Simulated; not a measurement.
## B2W under changes of volume

One of the cells (8.030 Å³/atom); the others are scaled copies at fixed shape and fractional positions:

```
W B
1.0
     3.02000    0.00000    0.00000
    -1.51000    2.61540    0.00000
     0.00000    0.00000    3.05000
W B
1 2
Direct
  0.00000 0.00000 0.00000
  0.66667 0.33333 0.50000
  0.33333 0.66667 0.50000
```

```yaml
Program: an electronic-structure code
Functional: LDA
Potentials_or_basis: all-electron LAPW, scalar-relativistic
Cutoff: 288 eV (chosen from the basis error)
Basis_error_allowed: 0.002 eV/atom
k_mesh: 10 × 10 × 9
Occupations: fermi-dirac, width 0.05 eV
Spin: no spin polarisation
```

| volume (Å³/atom) | energy over the lowest point (meV/atom) | pressure (GPa) |
| --- | --- | --- |
| 7.548 | 140.47 | 53.2 |
| 7.709 | 93.00 | 41.8 |
| 7.870 | ? | ? |
| 8.030 | 29.65 | 22.1 |
| 8.191 | 11.88 | 13.6 |
| 8.351 | 2.24 | 5.9 |
| 8.512 | 0.00 | -1.2 |

Task: What does the run at 7.870 Å³/atom give?

Result: Energy over the lowest point 56.39 meV/atom; pressure 31.5 GPa.

Worked out: A Birch-Murnaghan fit of order 3 (a polynomial in V^(-2/3)) to the other rows has its minimum at 8.48 Å³/atom with B0 = V·E''(V) = 363 GPa and B' = 3.9 at fixed shape and positions, which overstates the stiffness. It gives 56.33 meV/atom at 7.870 Å³/atom, against the run's 56.39, and -dE/dV = 31.4 GPa, against 31.5.

Energies are extrapolated to zero smearing.

Timing: 7 timed runs behind this (LDA single point; inputs of 3 atoms) needed 8.9 to 9.1 s of wall time each (median 9.1 s), on 2 threads of Arm Neoverse V2. Launch command: `dft run input.yaml --threads 2 --pin off --max-ram 8192MiB --backend cpu --events-out ev --progress --plain --runs-dir out`. The hosts were shared with other jobs. The program was a development build.
